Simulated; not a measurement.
## Calculated with an electronic-structure code: Cs₂NaYF₆, settings compared

Run with:

```bash
dft run input.yaml --threads 1 --pin off --max-ram 2560MiB --backend cpu --events-out ev --progress --plain --runs-dir out
```

Input:

```yaml
crystal:
  lattice:
    - [0.0, 4.588903, 4.588903]
    - [4.588903, 0.0, 4.588903]
    - [4.588903, 4.588903, 0.0]
  atoms:
    - { symbol: F, position: [0.75, 0.25, 0.25] }
    - { symbol: F, position: [0.25, 0.75, 0.25] }
    - { symbol: F, position: [0.25, 0.75, 0.75] }
    - { symbol: F, position: [0.75, 0.25, 0.75] }
    - { symbol: F, position: [0.25, 0.25, 0.75] }
    - { symbol: F, position: [0.75, 0.75, 0.25] }
    - { symbol: "Y", position: [0.0, 0.0, 0.0] }
    - { symbol: Cs, position: [0.25, 0.25, 0.25] }
    - { symbol: Cs, position: [0.75, 0.75, 0.75] }
    - { symbol: Na, position: [0.5, 0.5, 0.5] }
  symmetry: { tolerance: 0.0003 }
kpoints:
  mp_grid: { grid: [4, 4, 4], shift: [0, 0, 0] }
magnetization:
  spin_polarized: false
scf:
  occupations: { method: fermi_dirac }
hamiltonian:
  pseudopotentials: { kind: paw }
  xc: r2scan
basis:
  ecutwfc: 500
output:
  forces: true
  stress: true
  eigenvalues: true
```

Origin of the cell: a database entry, scaled a little.

The smearing width isn't typed, so it takes its default of 0.1 eV.

Output of this run (shortened):

```
Pseudopotentials: kind: paw
Pseudopotential: F, paw, valence charge 7, recommended cutoff 500 eV (meta_gga), F.paw
Pseudopotential: Y, paw, valence charge 11, recommended cutoff 500 eV (meta_gga), Y.paw
Pseudopotential: Cs, paw, valence charge 9, recommended cutoff 500 eV (meta_gga), Cs.paw
Pseudopotential: Na, paw, valence charge 9, recommended cutoff 500 eV (meta_gga), Na.paw
Functional definition: r2SCAN
  exchange = r2scan_x(k0 = k0, k1 = k1, a1 = a1)
  correlation = r2scan_c
Crystal: 10 atoms, lattice volume = 193.267 Å³
Basis set: ecut = 500 eV, 4957 PW (Γ), exchange–correlation on 192×192×192 points (64 copies of the dense FFT grid, shifted against one another)
Bands: 50, of which v1, the nominal top of the filled ones, is band 40 counted from 1 (39 counted from 0)
[… 15 lines left out …]
Initial density: superposition of atomic densities (neutral atoms: chi_scale 0, normalization atom), corrected by the library's trained network
Functional: x = r2scan, c = r2scan; τ floored in thin density (d = 2e-4 eV/Å³)
SCF iter   1: F=—  HF=-21596.730398 eV  Δρ=8.71e-3  dr2=1.65e-1  dr2_τ=1.76e-1
SCF iter   2: F=—  HF=-21596.875022 eV  Δρ=3.97e-3  dr2=1.44e-2  dr2_τ=3.88e-3  defer=13
SCF iter   3: F=—  HF=-21596.871760 eV  Δρ=1.40e-3  dr2=3.27e-3  dr2_τ=3.74e-4  defer=13
SCF iter   4: F=—  HF=-21596.870707 eV  Δρ=3.33e-4  dr2=1.02e-4  dr2_τ=2.07e-5  defer=13
SCF iter   5: F=—  HF=-21596.870733 eV  Δρ=6.15e-5  dr2=6.01e-6  dr2_τ=9.68e-7  defer=13
SCF iter   6: F=—  HF=-21596.870588 eV  Δρ=1.33e-5  dr2=2.58e-7  dr2_τ=3.30e-8  defer=13
SCF iter   7: F=-21596.870588 eV  HF=-21596.870588 eV  Δρ=3.71e-6  dr2=2.55e-8  dr2_τ=2.06e-9
SCF 1 converged in 7 iterations: F = -21596.870588 eV  dr2 = 2.55e-8
SCF converged after 7 iterations
Free energy (F): -21596.870588 eV
Harris-Foulkes:  -21596.870588 eV  (|F-HF|=1.09e-8)
Internal energy: -21596.870588 eV  (E = F + TS)
E sigma→0 (E₀):  -21596.870588 eV
Fermi energy:    5.452760 eV
--- Per-component energies (eV) ---
  E_band       = -675.431039
  E_kinetic    = 1956.184913
  E_local      = -6351.931376  (includes V_loc(G=0)·N_el)
  E_nonlocal   = 658.766911
  E_hartree    = 2395.748658
  E_xc         = -1010.118549
  E_vxc        = -1258.184880  (∫ρ·V_xc dr)
  E_paw        = -14511.770895  (= ΣΔE_a)
  E_vpaw       = -555.244955  (= ΣTr[D̂ρ^β])
  E_aug_tail   = 0.005968  (compensation charges beyond the density's cutoff)
  E_vtau       = 83.467252  (kinetic-family band-sum trace: ∫τ·v_τ [+ j·A + Jᵃ·Aᵃ] dr)
  E_ewald      = -4733.487408
  E_core_change = -0.268811  (= ΣΔE_core)
  E_smearing   = -0.000000  (= −TS)
  Σ components = -21596.870588   (vs F -21596.870588, Δ=0.00e0)
--- Forces (eV/Å), atoms counted from 1 ---
  atom   1  F     -1.299621    -0.000000    -0.000000
  atom   2  F      0.000000    -1.299621     0.000000
[… 3 lines left out …]
  atom   6  F      0.000000     0.000000     1.299621
  atom   7  Y     -0.000000    -0.000000     0.000000
  atom   8  Cs     0.000000     0.000000    -0.000000
  atom   9  Cs     0.000000    -0.000000    -0.000000
  atom  10  Na     0.000000    -0.000000    -0.000000
  max |Σ_I F_I| component: 6.66e-16 eV/Å
--- Stress (GPa, compression-positive) ---
       -4.721641       0.000000       0.000000
       -0.000000      -4.721641       0.000000
        0.000000      -0.000000      -4.721641
  P = ⅓ Tr σ = -4.7216 GPa (-47.216 kbar)
```

The same input was run again with these changes:

1. `scf.mixing.preconditioner` default → local_kerker
2. `basis.ecutrho_ratio` default → 8
3. `basis.ecutwfc` 500 → "600 eV"; `scf.algorithm` default → direct_min
4. `scf.max_iter` default → 2

```tsv
run	end	SCF iterations	P (GPa)	max force component (eV/Å)	moment (μB)	ΔE(σ→0) (meV/atom)
base	converged	7	-4.72	1.300	–	0
1	converged	8	-4.72	1.300	–	0.00
2	converged	7	-4.72	1.299	–	0.00
3	converged	6	-4.74	1.302	–	-2.96
4	SCF not converged	2	–	–	–	–
```

Energies are compared only where functional, datasets, charge and starting cell are the same.

The base run took 13 s on 1 thread of Arm Neoverse V1, on a shared host, peak memory 0.94 GiB, from the program's own first density.
